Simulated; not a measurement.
**RbCl: the effect of functional**

RbCl:

```
CELL_PARAMETERS angstrom
0.00000 3.20716 3.20716
3.20716 0.00000 3.20716
3.20716 3.20716 0.00000
ATOMIC_POSITIONS crystal
Rb 0.00000 0.00000 0.00000
Cl 0.50000 0.50000 0.50000
```

The cell isn't the ideal one: volume scaled by 0.94.

Alike in all runs:

```yaml
Program: an electronic-structure code
Task: single point
Potentials_or_basis: all-electron LAPW, scalar-relativistic
Basis_error_allowed: 0.001 eV/atom
k_mesh: 7 × 7 × 7
Occupations: fermi-dirac, width 0.05 eV
Spin: no spin polarisation
```

```csv
functional,cutoff,gap on the mesh (eV),pressure (GPa)
LDA,135 eV (chosen from the basis error),4.79,-0.4
PBEsol,135 eV (chosen from the basis error),?,?
r2SCAN,136 eV (chosen from the basis error),5.86,1.9
```

What does the run with functional PBEsol give?

gap on the mesh 5.08 eV; pressure 1.1 GPa.

The runs don't all hold the same shells in valence.

Wall times with 2 atoms in the input: LDA single point, 4 s; PBEsol single point, 4.2 s; r2SCAN single point, 5.6 s. They ran on one thread of Arm Neoverse V1. The times give a sense of scale, and aren't a controlled comparison. The hosts were shared with other jobs. The program was a development build.
